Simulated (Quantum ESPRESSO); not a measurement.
A run of Quantum ESPRESSO 7.5:

File pw.in:

```
&CONTROL
  calculation = 'scf'
  prefix = 'pwscf'
  outdir = './tmp'
  pseudo_dir = './pseudo'
  tprnfor = .true.
  disk_io = 'low'
/
&SYSTEM
  ibrav = 0
  nat = 2
  ntyp = 2
  ecutwfc = 70
  nbnd = 8
  input_dft = 'pbe0'
  occupations = 'fixed'
  nqx1 = 4
  nqx2 = 4
  nqx3 = 4
  ecutfock = 140
  exx_fraction = 0.5
/
&ELECTRONS
  conv_thr = 1d-07
  electron_maxstep = 120
  mixing_beta = 0.5
  adaptive_thr = .true.
/
ATOMIC_SPECIES
P     30.9738 P_ONCV_PBE-1.2.upf
B     10.8100 B_ONCV_PBE-1.2.upf
CELL_PARAMETERS angstrom
   0.0000000000    2.2690000000    2.2690000000
   2.2690000000    0.0000000000    2.2690000000
   2.2690000000    2.2690000000    0.0000000000
ATOMIC_POSITIONS angstrom
P      3.4035000000    3.4035000000    3.4035000000
B      0.0000000000    0.0000000000    0.0000000000
K_POINTS automatic
4 4 4 0 0 0
```

pp_density.in

```
&INPUTPP
  prefix = 'pwscf'
  outdir = './tmp'
  filplot = 'density.dat'
  plot_num = 0
/
&PLOT
  nfile = 1
  filepp(1) = 'density.dat'
  iflag = 3
  output_format = 6
  fileout = 'density.cube'
/
```

Contents of pp_potential.in:

```
&INPUTPP
  prefix = 'pwscf'
  outdir = './tmp'
  filplot = 'potential.dat'
  plot_num = 11
/
&PLOT
  nfile = 1
  filepp(1) = 'potential.dat'
  iflag = 3
  output_format = 6
  fileout = 'potential.cube'
/
```

File pp_elf.in:

```
&INPUTPP
  prefix = 'pwscf'
  outdir = './tmp'
  filplot = 'elf.dat'
  plot_num = 8
/
&PLOT
  nfile = 1
  filepp(1) = 'elf.dat'
  iflag = 3
  output_format = 6
  fileout = 'elf.cube'
/
```

Potentials or basis: SG15 PBE 1.2.

Run with:

```console
$ OMP_NUM_THREADS=1 mpirun -n 2 pw.x -nk 2 -in pw.in > pw.out
$ OMP_NUM_THREADS=1 mpirun -n 1 pp.x -in pp_density.in > pp_density.out
$ OMP_NUM_THREADS=1 mpirun -n 1 pp.x -in pp_potential.in > pp_potential.out
$ OMP_NUM_THREADS=1 mpirun -n 1 pp.x -in pp_elf.in > pp_elf.out
```

Hardware: 2 MPI ranks on Intel(R) Xeon(R) Platinum 8488C (Sapphire Rapids), on a shared host.

Question: Estimate the wall time of this run.

Answer: Run time: 32 s on 2 MPI ranks on Intel(R) Xeon(R) Platinum 8488C (Sapphire Rapids), on a shared host, peak memory 0.34 GiB a rank. Counts: scf iterations 10, k pools 2, bands 8, k points 8, g dense 12387.
